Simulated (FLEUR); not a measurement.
# Si (P6/mmm) in FLEUR: a series of runs, part 2 of 2

FLEUR MaX-R8.1 (later development tree). The steps go on from the part before.

### Step 3. Equation of state, SCAN, 13.79 Å³/atom (volume scaled by 0.94)

Input file inp.xml:

```xml
<?xml version="1.0" encoding="UTF-8" standalone="no"?>
<fleurInput fleurInputVersion="0.39">
   <comment>
      Si                                                                                                  
   </comment>
   <calculationSetup>
      <cutoffs Kmax="4.64" Gmax="14.4" GmaxXC="14.4" numbands="0"/>
      <scfLoop itmax="80" minDistance="0.0001" maxIterBroyd="30" imix="Anderson" alpha="0.05" precondParam="0.0" spinf="2.0" sdNocoIR="T"/>
      <coreElectrons ctail="F" frcor="F" kcrel="0" coretail_lmax="0"/>
      <xcFunctional name="LibXC" relativisticCorrections="F">
         <LibXCName exchange="mgga_x_scan" correlation="mgga_c_scan"/>
         <AuxGGA exchange="117" correlation="130"/>
      </xcFunctional>
      <magnetism jspins="1"/>
      <soc l_soc="F" theta="0.0" phi="0.0" spav="F"/>
      <expertModes spex="0" secvar="F"/>
      <geometryOptimization l_f="F" forcealpha="1.0" forcemix="BFGS" epsdisp="0.00001" epsforce="0.00001"/>
      <ldaU l_linMix="F" mixParam="0.05" spinf="1.0"/>
   </calculationSetup>
   <cell>
      <bzIntegration valenceElectrons="12.0" mode="hist" fermiSmearingEnergy="0.00183747">
         <kPointListSelection listName="default-1"/>
         <!-- k-points included here -->
         <xi:include xmlns:xi="http://www.w3.org/2001/XInclude" href="kpts.xml"> </xi:include>
      </bzIntegration>
      <!-- symmetry operations included here -->
      <xi:include xmlns:xi="http://www.w3.org/2001/XInclude" href="sym.xml"> </xi:include>
      <bulkLattice scale="0.9795861087">
         <bravaisMatrix>
            <row-1>    4.9521082179493519     0.0000000000000000     0.0000000000000000</row-1>
            <row-2>   -2.4760541090691621     4.2886515190183623     0.0000000000000000</row-2>
            <row-3>    0.0000000000000000     0.0000000000000000     4.6607343233048963</row-3>
         </bravaisMatrix>
      </bulkLattice>
   </cell>
   <atomSpecies>
      <species name="Silicon (Si)" element="Si" atomicNumber="14">
         <mtSphere radius="2.11" gridPoints="715" logIncrement="0.016"/>
         <atomicCutoffs lmax="9" lnonsphr="9"/>
         <electronConfig flipSpins="F">
            <coreConfig>(1s1/2)</coreConfig>
            <valenceConfig>(2s1/2) (2p1/2) (2p3/2) (3s1/2) (3p1/2) (3p3/2)</valenceConfig>
            <stateOccupation state="(3p1/2)" spinUp="0.333333" spinDown="0.333333"/>
            <stateOccupation state="(3p3/2)" spinUp="0.666667" spinDown="0.666667"/>
         </electronConfig>
         <energyParameters s="3" p="3" d="3" f="4"/>
         <lo type="SCLO" l="0" n="2" eDeriv="0"/>
         <lo type="SCLO" l="1" n="2" eDeriv="0"/>
         <lo type="SCLO" l="2" n="3" eDeriv="2"/>
         <lo type="SCLO" l="3" n="4" eDeriv="2"/>
      </species>
   </atomSpecies>
   <atomGroups>
      <atomGroup species="Silicon (Si)">
         <relPos label="                   1">.0000000000 .0000000000 .0000000000</relPos>
         <force calculate="T" relaxXYZ="TTT"/>
      </atomGroup>
   </atomGroups>
   <output dos="F" band="F" slice="F">
      <checks vchk="F" cdinf="F"/>
      <bandDOS minEnergy="-.5*Htr" maxEnergy="0.5*Htr" sigma="0.015" storeEVData="T"/>
      <vacuumDOS vacdos="F" integ="F" star="F" nstars="0" locx1="0.0" locy1="0.0" locx2="0.0" locy2="0.0" nstm="0" tworkf="0.0"/>
      <unfoldingBand unfoldBand="F" supercellX="1" supercellY="1" supercellZ="1"/>
      <plotting iplot="0" polar="F">
         <plot TwoD="T" vec1="  1.0  0.0  0.0" vec2="  0.0  1.0  0.0" vec3="  0.0  0.0  1.0" zero="  0.0  0.0  0.0" file="plot"/>
      </plotting>
      <chargeDensitySlicing numkpt="0" minEigenval="0.0" maxEigenval="0.0" nnne="0" pallst="F"/>
      <specialOutput eonly="F"/>
      <moessbauerParams electricFieldGradient="T" isomerShift="T" coreHyperfine="T" valenceHyperfine="T"/>
      <magneticCircularDichroism mcd="F" energyLo="-10.0" energyUp="0.0"/>
   </output>
  <!-- We include the file relax.xml here to enable relaxations (see documentation) -->
  <xi:include xmlns:xi="http://www.w3.org/2001/XInclude" href="relax.xml"> <xi:fallback/> </xi:include>
</fleurInput>
```

Potentials or basis: all-electron, FLAPW.

The run is started by

```
$ inpgen -f crystal.txt -profile fastHighL
$ # inp.xml edited to the form shown
$ fleur_MPI
```

Run time: 19 s. Hardware: 1 thread of Arm Neoverse V2, shared host; peak memory 0.08 GiB.

Results (log left out):

```yaml
Free_energy: -7896.1486 eV
Band_gap_on_the_k_mesh: none (metal or under the smearing width)
Valence_electrons_inside_the_program's_atomic_spheres: Si 10.06 (radii Si 2.11 bohr)
```

Caveat: the meta-GGA is that of a development version, with a GGA for the radial functions and cores and without core tails.

### Step 4. Equation of state, SCAN, 14.08 Å³/atom (volume scaled by 0.96)

inp.xml: that of step 3 with these lines changed.

```diff
@@ -27,3 +27,3 @@
       <xi:include xmlns:xi="http://www.w3.org/2001/XInclude" href="sym.xml"> </xi:include>
-      <bulkLattice scale="0.9795861087">
+      <bulkLattice scale="0.9864848297">
          <bravaisMatrix>
```

The run is started by

```
$ inpgen -f crystal.txt -profile fastHighL
$ # inp.xml edited to the form shown
$ fleur_MPI
```

Run time: 20 s. Hardware: 1 thread of Arm Neoverse V2, shared host; peak memory 0.08 GiB.

The run converged. Its results:

```
Free energy                                           : -7896.1611 eV
Band gap on the k mesh                                : none (metal or under the smearing width)
Valence electrons inside the program's atomic spheres : Si 10.04 (radii Si 2.11 bohr)
```

Caveat: the meta-GGA is that of a development version, with a GGA for the radial functions and cores and without core tails.

### Step 5. Equation of state, SCAN, 14.67 Å³/atom

inp.xml: that of step 4 with these lines changed.

```diff
@@ -27,3 +27,3 @@
       <xi:include xmlns:xi="http://www.w3.org/2001/XInclude" href="sym.xml"> </xi:include>
-      <bulkLattice scale="0.9864848297">
+      <bulkLattice scale="1.0000000000">
          <bravaisMatrix>
```

The run is started by

```
$ inpgen -f crystal.txt -profile fastHighL
$ # inp.xml edited to the form shown
$ fleur_MPI
```

Run time: 22 s. Hardware: 1 thread of Arm Neoverse V2, shared host; peak memory 0.08 GiB.

Results (log left out):

```
Free energy                                           : -7896.1705 eV
Band gap on the k mesh                                : none (metal or under the smearing width)
Valence electrons inside the program's atomic spheres : Si 9.99 (radii Si 2.11 bohr)
```

Caveat: the meta-GGA is that of a development version, with a GGA for the radial functions and cores and without core tails.

### Step 6. Equation of state, SCAN, 15.25 Å³/atom (volume scaled by 1.04)

inp.xml: that of step 5 with these lines changed.

```diff
@@ -27,3 +27,3 @@
       <xi:include xmlns:xi="http://www.w3.org/2001/XInclude" href="sym.xml"> </xi:include>
-      <bulkLattice scale="1.0000000000">
+      <bulkLattice scale="1.0131594038">
          <bravaisMatrix>
```

Potentials or basis: all-electron, FLAPW.

The run is started by

```
$ inpgen -f crystal.txt -profile fastHighL
$ # inp.xml edited to the form shown
$ fleur_MPI
```

It took 21 s on 1 thread of Arm Neoverse V2, shared host; peak memory 0.08 GiB.

Results (log left out):

```yaml
Free_energy: -7896.1625 eV
Band_gap_on_the_k_mesh: none (metal or under the smearing width)
Valence_electrons_inside_the_program's_atomic_spheres: Si 9.95 (radii Si 2.11 bohr)
```

Caveat: the meta-GGA is that of a development version, with a GGA for the radial functions and cores and without core tails.

### Step 7. Equation of state, SCAN, 15.55 Å³/atom (volume scaled by 1.06)

inp.xml: that of step 6 with these lines changed.

```diff
@@ -27,3 +27,3 @@
       <xi:include xmlns:xi="http://www.w3.org/2001/XInclude" href="sym.xml"> </xi:include>
-      <bulkLattice scale="1.0131594038">
+      <bulkLattice scale="1.0196128224">
          <bravaisMatrix>
```

The run is started by

```
$ inpgen -f crystal.txt -profile fastHighL
$ # inp.xml edited to the form shown
$ fleur_MPI
```

It took 24 s on 1 thread of Arm Neoverse V2, shared host; peak memory 0.09 GiB.

Results (log left out):

| Property | Result |
| --- | --- |
| Free energy | -7896.1532 eV |
| Band gap on the k mesh | none (metal or under the smearing width) |
| Valence electrons inside the program's atomic spheres | Si 9.94 (radii Si 2.11 bohr) |

Caveat: the meta-GGA is that of a development version, with a GGA for the radial functions and cores and without core tails.

### Step 8. Equation of state, SCAN

This step only gathers the single runs of the series.

What came out:

- Equilibrium volume: 14.67 Å³/atom
- Bulk modulus at fixed shape and positions: 118 GPa

Energy against volume, from the lowest point:
```
volume (Å³/atom)  energy (meV/atom)
          13.788              21.88
          14.081               9.34
          14.668               0.00
          15.255               7.94
          15.548              17.26
```

Caveat: the meta-GGA is that of a development version, with a GGA for the radial functions and cores and without core tails; the cell was scaled at fixed shape and fractional positions, which overstates the stiffness of a crystal with free parameters, most of all of layers and chains.
